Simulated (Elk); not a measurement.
**GdZn (Pm-3m): no U**

These are results of DFT, LDA (Perdew-Wang), all-electron APW+lo, Dirac cores, scalar-relativistic bands (Elk), not measurements.

Command: `OMP_NUM_THREADS=1 elk`

```
tasks
  0

xctype
  3

rgkmax
  7.5

gmaxvr
  14.0

lmaxapw
  9

lmaxo
  7

lmaxi
  2

nrmtscf
  1.5

nempty
  14

epspot
  1e-06

epsengy
  1e-05

maxscl
  160

lradstp
  4

swidth
  0.0018375

reducebf
  0.5

spinpol
  .true.

sppath
  './'

avec
  6.83702911890 0.00000000000 0.00000000000
  0.00000000000 6.83702911890 0.00000000000
  0.00000000000 0.00000000000 6.83702911890

atoms
  2
  'Gd.in'
  1
  0.000000000000 0.000000000000 0.000000000000   0.00000 0.00000 -0.50000
  'Zn.in'
  1
  0.500000000000 0.500000000000 0.500000000000   0.00000 0.00000 0.00000

ngridk
  11 11 11
```

Muffin-tin radii in the species files: Gd 2.80, Zn 2.40 bohr. Elk works in atomic units; in this build a moment starts against its seed field.

INFO.OUT:

```
┌─────────────────────────┐
│ Elk code version 11.2.3 │
└─────────────────────────┘

All units are atomic (Hartree, Bohr, etc.)

┌─────────────────────────────────────────────────┐
│ Ground-state run starting from atomic densities │
└─────────────────────────────────────────────────┘

Lattice vectors :
   6.837029119       0.000000000       0.000000000
   0.000000000       6.837029119       0.000000000
   0.000000000       0.000000000       6.837029119

Reciprocal lattice vectors :
  0.9189934982       0.000000000       0.000000000
   0.000000000      0.9189934982       0.000000000
   0.000000000       0.000000000      0.9189934982

Unit cell volume      :    319.5967017
Brillouin zone volume :   0.7761350856

Muffin-tin inner radius fraction :   0.1000000000E-01

Nuclei treated as point charges

Species : 1 (Gd)
 parameters loaded from : Gd.in
 name : gadolinium
 nuclear charge    :   -64.00000000
 electronic charge :    64.00000000
 atomic mass :    286649.2145
 muffin-tin radius :    2.800000000
 number of radial points in muffin-tin :   1049
 inner part over the whole radius :   0.9701554037E-02
 number on inner part of muffin-tin    :    757
 approximate nuclear radius :   0.9600684756E-04
 number of mesh points to nuclear radius :    401
 atomic positions (lattice), magnetic fields (Cartesian) :
  1 :   0.00000000  0.00000000  0.00000000    0.00000000  0.00000000 -0.50000000

Species : 2 (Zn)
 parameters loaded from : Zn.in
 name : zinc
 nuclear charge    :   -30.00000000
 electronic charge :    30.00000000
 atomic mass :    119233.3130
 muffin-tin radius :    2.400000000
 number of radial points in muffin-tin :    749
 inner part over the whole radius :   0.9558512329E-02
 number on inner part of muffin-tin    :    533
 approximate nuclear radius :   0.7484757725E-04
 number of mesh points to nuclear radius :    267
 atomic positions (lattice), magnetic fields (Cartesian) :
  1 :   0.50000000  0.50000000  0.50000000    0.00000000  0.00000000  0.00000000

Total number of atoms per unit cell :    2
Total muffin-tin volume :    149.8581584
 ratio of muffin-tin to unit cell volume :   0.4688977000

Spin treatment :
 spin-polarised
 global magnetic field (Cartesian) :    0.000000000       0.000000000       0.000000000
 collinear magnetisation in z-direction

Number of Bravais lattice symmetries :   48
Number of crystal symmetries         :   48
Crystal has inversion symmetry
Real symmetric eigensolver will be used

k-point grid :     11    11    11
k-point offset :    0.000000000       0.000000000       0.000000000
k-point set is reduced with full crystal symmetry group
Total number of k-points :       56

Muffin-tin radius times maximum |G+k| :    7.500000000
 using average radius
Maximum |G+k| for APW functions       :    2.884615385
Maximum (1/2)|G+k|²                   :    4.160502959
Maximum |G| for potential and density :    14.00000000
Constant for pseudocharge density :   10
 order of it for each species :   17  17
 order of it for pair densities of each species (exact exchange by exxq0 0: 18) :   13   9
Radial integration step length :    4

G-vector grid sizes :     32    32    32
Number of G-vectors :    14795

Maximum angular momentum used for
 APW functions            :    9
 outer part of muffin-tin :    7
 inner part of muffin-tin :    2

Total nuclear charge    :   -94.00000000
Total core charge       :    58.00000000
Total valence charge    :    36.00000000
Total excess charge     :    0.000000000
Total electronic charge :    94.00000000

Effective Wigner radius, rₛ :   0.9328144720

Number of empty states         :     28
Total number of valence states :     94
Total number of core states    :     58

Third-order local-orbitals added for an l without core states : T
Total number of local-orbitals :     56

Exchange-correlation functional :      3     0     0
 Perdew-Wang/Ceperley-Alder, Phys. Rev. B 45, 13244 (1992)
 gradient requirement :    0
 local density approximation (LDA)

Smearing type :    3
 Fermi-Dirac
Smearing width :   0.1837500000E-02
Effective electronic temperature (K) :    580.2366081

Mixing type :    3
 Broyden mixing, J. Phys. A: Math. Gen. 17, L317 (1984)

Kohn-Sham potential initialised from atomic data

┌──────────────────────────────┐
│ Self-consistent loop started │
└──────────────────────────────┘

┌─────────────────┐
│ Loop number : 1 │
└─────────────────┘

Energies :
 Fermi                       :     0.10828021695956
 sum of occupied eigenvalues :     -7977.4737248987
 electron kinetic            :      14128.166349125
 core electron kinetic       :      13687.122268765
 Coulomb                     :     -26882.263351772
 Coulomb potential           :     -21640.497242709
 nuclear-nuclear             :     -1261.8472169828
 electron-nuclear            :     -29626.817346778
 Hartree                     :      4006.4012119894
 Madelung                    :     -16062.014730417
 xc potential                :     -464.65919086549
 xc effective B-field        :    -0.45890891461400
 external B-field            :      0.0000000000000
 exchange                    :     -303.57795255395
 correlation                 :     -9.0559299203827
 electron entropic           :    -0.38100031659178E-02
 total energy                :     -13066.734695125
 (external B-field energy excluded from total)

Density of states at Fermi energy :    330.9969256
 (states/Hartree/unit cell)

Estimated indirect band gap :   0.6623042341E-04
 from k-point 41 to k-point 12
Estimated direct band gap   :   0.1752678595E-02
 at k-point 41

Charges :
 core                        :    58.00000000
 valence                     :    36.00000000
 interstitial                :    2.659820252
 muffin-tins (core leakage)
  species : 1 (Gd)
   atom 1                    :    62.71112303     (  0.9330026487E-05)
  species : 2 (Zn)
   atom 1                    :    28.62905672     (  0.8964367179E-04)
 total in muffin-tins        :    91.34017975
 total calculated charge     :    93.99986794
 total charge                :    94.00000000
 error                       :   0.1320616732E-03

Moments :
 interstitial                :   0.7953960471E-01
 muffin-tins
  species : 1 (Gd)
   atom 1                    :    5.971797210
  species : 2 (Zn)
   atom 1                    :  -0.7527400858E-02
 total in muffin-tins        :    5.964269809
 total moment                :    6.043809414

┌─────────────────┐
│ Loop number : 2 │
└─────────────────┘

Energies :
 Fermi                       :     0.11426431572130
 sum of occupied eigenvalues :     -7977.0245800325
 electron kinetic            :      14125.854583863
 core electron kinetic       :      13687.707559790
 Coulomb                     :     -26879.443278354
 Coulomb potential           :     -21646.032541050
 nuclear-nuclear             :     -1261.8472169828
 electron-nuclear            :     -29615.639426263
 Hartree                     :      3998.0433648920
 Madelung                    :     -16056.427007829
 xc potential                :     -456.35037866149
 xc effective B-field        :    -0.48381135639439
 external B-field            :      0.0000000000000
 exchange                    :     -303.37259246878
 correlation                 :     -9.0485605767585
 electron entropic           :    -0.33594163499857E-02
 total energy                :     -13066.013206953
 (external B-field energy excluded from total)

Density of states at Fermi energy :    285.6852052
 (states/Hartree/unit cell)

Estimated indirect band gap :   0.1972179976E-03
 from k-point 12 to k-point 53
Estimated direct band gap   :   0.2068901607E-02
 at k-point 38

Charges :
 core                        :    58.00000000
 valence                     :    36.00000000
 interstitial                :    2.737482849
 muffin-tins (core leakage)
  species : 1 (Gd)
   atom 1                    :    62.59277983     (  0.9411919656E-05)
  species : 2 (Zn)
   atom 1                    :    28.66973732     (  0.8940410534E-04)
 total in muffin-tins        :    91.26251715
 total calculated charge     :    93.99986504
 total charge                :    94.00000000
 error                       :   0.1349555801E-03

Moments :
 interstitial                :   0.7894844648E-01
 muffin-tins
  species : 1 (Gd)
   atom 1                    :    6.129915328
  species : 2 (Zn)
   atom 1                    :  -0.1010924824E-01
 total in muffin-tins        :    6.119806080
 total moment                :    6.198754526

RMS change in Kohn-Sham potential (target) :   0.8073084433     (  0.1000000000E-05)
Absolute change in total energy (target)   :   0.7214881720     (  0.1000000000E-04)

[... loops left out ...]

┌──────────────────┐
│ Loop number : 23 │
└──────────────────┘

Energies :
 Fermi                       :     0.22937197088942
 sum of occupied eigenvalues :     -7969.1510134043
 electron kinetic            :      14115.270684673
 core electron kinetic       :      13688.306322417
 Coulomb                     :     -26870.039578201
 Coulomb potential           :     -21671.009187512
 nuclear-nuclear             :     -1261.8472169828
 electron-nuclear            :     -29571.828095927
 Hartree                     :      3963.6357347080
 Madelung                    :     -16034.534984446
 xc potential                :     -412.78511300158
 xc effective B-field        :    -0.62739749471064
 external B-field            :      0.0000000000000
 exchange                    :     -302.66964543321
 correlation                 :     -9.0179555697339
 electron entropic           :    -0.79689993198864E-03
 total energy                :     -13066.457291431
 (external B-field energy excluded from total)

Density of states at Fermi energy :    70.34486027
 (states/Hartree/unit cell)

Estimated indirect band gap :   0.3302726594E-03
 from k-point 41 to k-point 32
Estimated direct band gap   :   0.3149452303E-02
 at k-point 40

Charges :
 core                        :    58.00000000
 valence                     :    36.00000000
 interstitial                :    3.027035367
 muffin-tins (core leakage)
  species : 1 (Gd)
   atom 1                    :    62.04275257     (  0.9570469359E-05)
  species : 2 (Zn)
   atom 1                    :    28.93021206     (  0.8372557357E-04)
 total in muffin-tins        :    90.97296463
 total calculated charge     :    93.99981333
 total charge                :    94.00000000
 error                       :   0.1866650214E-03

Moments :
 interstitial                :   0.2372818544
 muffin-tins
  species : 1 (Gd)
   atom 1                    :    7.053174719
  species : 2 (Zn)
   atom 1                    :   0.1063412108E-01
 total in muffin-tins        :    7.063808840
 total moment                :    7.301090695

RMS change in Kohn-Sham potential (target) :   0.6253679583E-07 (  0.1000000000E-05)
Absolute change in total energy (target)   :   0.4321442248E-05 (  0.1000000000E-04)

Convergence targets achieved

┌──────────────────┐
│ Loop number : 24 │
└──────────────────┘

Energies :
 Fermi                       :     0.22937197310972
 sum of occupied eigenvalues :     -7969.1510142373
 electron kinetic            :      14115.270685314
 core electron kinetic       :      13688.306321067
 Coulomb                     :     -26870.039581261
 Coulomb potential           :     -21671.009185353
 nuclear-nuclear             :     -1261.8472169828
 electron-nuclear            :     -29571.828104146
 Hartree                     :      3963.6357398680
 Madelung                    :     -16034.534988585
 xc potential                :     -412.78511670018
 xc effective B-field        :    -0.62739751409300
 external B-field            :      0.0000000000000
 exchange                    :     -302.66964562417
 correlation                 :     -9.0179555694895
 electron entropic           :    -0.79689892171111E-03
 total energy                :     -13066.457294040
 (external B-field energy excluded from total)

Density of states at Fermi energy :    70.34468142
 (states/Hartree/unit cell)

Estimated indirect band gap :   0.3301051602E-03
 from k-point 41 to k-point 32
Estimated direct band gap   :   0.3149611042E-02
 at k-point 40

Charges :
 core                        :    58.00000000
 valence                     :    36.00000000
 interstitial                :    3.027035346
 muffin-tins (core leakage)
  species : 1 (Gd)
   atom 1                    :    62.04275261     (  0.9570470134E-05)
  species : 2 (Zn)
   atom 1                    :    28.93021204     (  0.8372557302E-04)
 total in muffin-tins        :    90.97296465
 total calculated charge     :    93.99981334
 total charge                :    94.00000000
 error                       :   0.1866648651E-03

Moments :
 interstitial                :   0.2372842078
 muffin-tins
  species : 1 (Gd)
   atom 1                    :    7.053174925
  species : 2 (Zn)
   atom 1                    :   0.1063527768E-01
 total in muffin-tins        :    7.063810202
 total moment                :    7.301094410

┌──────────────────────────────┐
│ Self-consistent loop stopped │
└──────────────────────────────┘

Wrote STATE.OUT
```

Site moments (μB): Gd1 7.05, Zn2 0.01. Cell moment 7.30 μB.

Elk makes no search for lower states. Spin–orbit coupling is left out although heavy atoms are present. With open f shells a run can end in a state that isn't the lowest. None of this fixes the real material's magnetic order: only patterns that fit the cell were computed, at zero temperature, with a functional that can overstate moments.

It took 2.1 min on 1 thread of Arm Neoverse V1, on a shared host, peak memory 0.1 GiB.
